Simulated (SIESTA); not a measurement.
## PdPt under changes of volume

One of the cells (15.419 Å³/atom); the others are scaled copies at fixed shape and fractional positions:

```xyz
2
Lattice="1.3926 0.8040 4.5906 -1.3926 0.8040 4.5906 0.0000 -1.6080 4.5906" Properties=species:S:1:pos:R:3 pbc="T T T"
Pt    0.0000    0.0000    6.8859
Pd    0.0000    0.0000    0.0000
```

The cell comes from a database or a generator and needn't be the stable form of this composition.

| Item | Value |
| --- | --- |
| Program | SIESTA 5.4.2 |
| Functional | PBEsol |
| Potentials or basis | PseudoDojo 0.4 standard (PBEsol files) |
| Basis | DZP (energy shift 0.003 Ry; two zetas on semicore shells) |
| Grid cutoff | 800 Ry |
| Energy shift | 0.003 Ry |
| k mesh | 11 × 11 × 11 |
| Occupations | fermi-dirac, width 0.05 eV |
| Spin | no spin polarisation |

```csv
volume (Å³/atom),energy over the lowest point (meV/atom),pressure (GPa)
14.210,23.73,12.8
14.512,6.01,6.4
14.814,0.00,0.5
15.419,?,?
15.721,35.54,-12.1
16.024,61.86,-15.4
```

**Question.** What does the run at 15.419 Å³/atom give?

**Answer.** Energy over the lowest point 15.92 meV/atom; pressure -8.3 GPa.

Worked out: A Birch-Murnaghan fit of order 3 (a polynomial in V^(-2/3)) to the other rows has its minimum at 14.85 Å³/atom with B0 = V·E''(V) = 253 GPa and B' = 5.9 at fixed shape and positions, which overstates the stiffness. It gives 15.87 meV/atom at 15.419 Å³/atom, against the run's 15.92, and -dE/dV = -8.6 GPa, against -8.3.

Energies are extrapolated to zero smearing.

Caveats: short orbitals over semicore shells can move pressures by several GPa; the basis of atomic orbitals isn't converged, which shifts pressures, moduli and gaps.

Timing: 6 timed runs behind this (PBEsol single point; inputs of 2 atoms) took 2.5 to 3.2 min of wall time each (median 3 min), on one thread of AMD EPYC 9R45 (Zen 5). Launch command: `siesta < PdPt.fdf > PdPt.out 2>&1`. The hosts were shared with other jobs.
